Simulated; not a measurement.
The calculation used an electronic-structure code, DFT PBE, scalar-relativistic, plane waves, PAW. All cells share a 420 eV cutoff and Γ-centred k meshes spaced at most about 0.3 Å⁻¹ (about 0.25 or finer for metals, 2π included). No spin polarisation.

Each guess is relaxed in cell and atoms at zero pressure, on a coarse mesh first where it starts far from rest and then on a converged one. The steps can't lower the symmetry of the start, but it can rise. Energies are static (0 K, no zero-point motion).

This guess for ZnSO₄ isn't its lowest structure:

```
CELL_PARAMETERS angstrom
0.00000 3.37244 3.37244
3.37244 0.00000 3.37244
3.37244 3.37244 0.00000
ATOMIC_POSITIONS crystal
Zn 0.50000 0.50000 0.50000
S 0.00000 0.00000 0.00000
O 0.61900 0.12700 0.12700
O 0.12700 0.12700 0.12700
O 0.12700 0.61900 0.12700
O 0.12700 0.12700 0.61900
```

Q: What does it relax into?

A: F-43m at 12.8 Å³/atom → F-43m at 14.6 Å³/atom. Conventional cell: a = 7.054 Å. Around Zn lie 12 O at 2.93 Å (long contacts); S has 4 O at 1.49 Å; O has 1 S at 1.49 Å, 6 O at 2.44–2.55 Å and 3 Zn at 2.93 Å.

```yaml
crystal:
  lattice:
    - [0.00000, 3.52678, 3.52678]
    - [3.52678, 0.00000, 3.52678]
    - [3.52678, 3.52678, 0.00000]
  atoms:
    - { symbol: Zn, position: [0.50000, 0.50000, 0.50000] }
    - { symbol: S, position: [0.00000, 0.00000, 0.00000] }
    - { symbol: O, position: [0.12227, 0.12227, 0.12227] }
    - { symbol: O, position: [0.63318, 0.12227, 0.12227] }
    - { symbol: O, position: [0.12227, 0.12227, 0.63318] }
    - { symbol: O, position: [0.12227, 0.63318, 0.12227] }
```

Q: How far does this end lie above the lowest form of ZnSO₄ relaxed in the same way, and what is that form?

A: It lies 0.75 eV/atom above the lowest of the 6 forms computed, a structure that the Crystallography Open Database (COD) lists. Space group Pnma (No. 62), orthorhombic, a = 8.707 Å, b = 6.841 Å, c = 4.849 Å. Zn is surrounded by 2 O at 1.99 Å, 2 O at 2.15 Å and 2 O at 2.34 Å; S has 4 O at 1.48–1.52 Å; O on a site of symmetry 1 has 1 S at 1.48 Å and 1 Zn at 1.99 Å; O on a site of symmetry m is surrounded by 1 S at 1.50 Å and 2 Zn at 2.34 Å; 1 more site not described. That form has 12.0 Å³/atom and a gap of 3.81 eV on its mesh; the guess's end has none. Counting O atoms around S and Zn (those within 1.25 times the shortest such distance or 1.15 times the sum of covalent radii; the shortest distance is added where it is long for a bond), the guess's end has Zn 12 from 2.9 Å, S 4 and the lowest form has Zn 6, S 4.

No dispersion correction is applied, so the spacing and binding between layers, chains or molecules are poorly described (F-43m), and this can change margins and order among such cells. Kohn–Sham gaps at this level usually fall short of measured ones. The zero gap of F-43m may come from the functional, which often closes small gaps. Some types were kept out of the candidates beforehand, so the set may lack a known form.
